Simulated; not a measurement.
## BaSn$_{2}$: what symmetry allows forces and stress to be

```xyz
3
Lattice="4.6520 0.0000 0.0000 -2.3260 4.0288 0.0000 0.0000 0.0000 5.5460" Properties=species:S:1:pos:R:3 pbc="T T T"
Ba    0.0000    0.0000    2.7730
Sn    2.3260    1.3429    5.0194
Sn    0.0000    2.6858    0.5716
```

These are results of DFT PBEsol, scalar-relativistic, plane waves, PAW, not measurements.

Plane waves to 420 eV, a k mesh through Γ of 9×9×8 on the computed 3-atom cell and Gaussian smearing (0.10 eV); no spin polarisation.

This distorted cell has space group P3m1, with 6 operations.

Without a calculation: in which directions can each atom feel a force?

A force must be left unchanged by every operation that keeps its atom in place, so it lies in the space that those operations leave fixed. Atoms that the group maps onto each other feel forces of one size.
```tsv
atom	site symmetry	operations at the site	equivalent to atom	allowed force (Cartesian)
Ba1	3m.	6	1	along (0.00, 0.00, 1.00)
Sn2	3m.	6	2	along (0.00, 0.00, 1.00)
Sn3	3m.	6	3	along (0.00, 0.00, 1.00)
```

That leaves 3 independent force components of 9, tied by 1 condition that the forces sum to zero, so 2 remain. A relaxation in this cell that keeps the symmetry moves the atoms in these directions alone.

And the stress tensor?

It must be invariant under the point group, which leaves 2 independent components: yz, xz, xy vanish; xx = yy.

Do the computed values obey this?

Yes. Forces (eV/Å):
```
Ba1  0.000  0.000  0.055
Sn2  0.000  0.000 -0.259
Sn3  0.000  0.000  0.204
```

Stress (GPa, compression positive, xx yy zz yz xz xy): 0.19 0.19 -0.52 0.00 0.00 0.00. The program imposes the same operations on density, forces and stress, so this confirms the analysis and is no independent test of the calculation.

The PBEsol single point behind this (3 atoms in its input) took 20 s (wall time) on one thread (processor not recorded). The program was a development build.
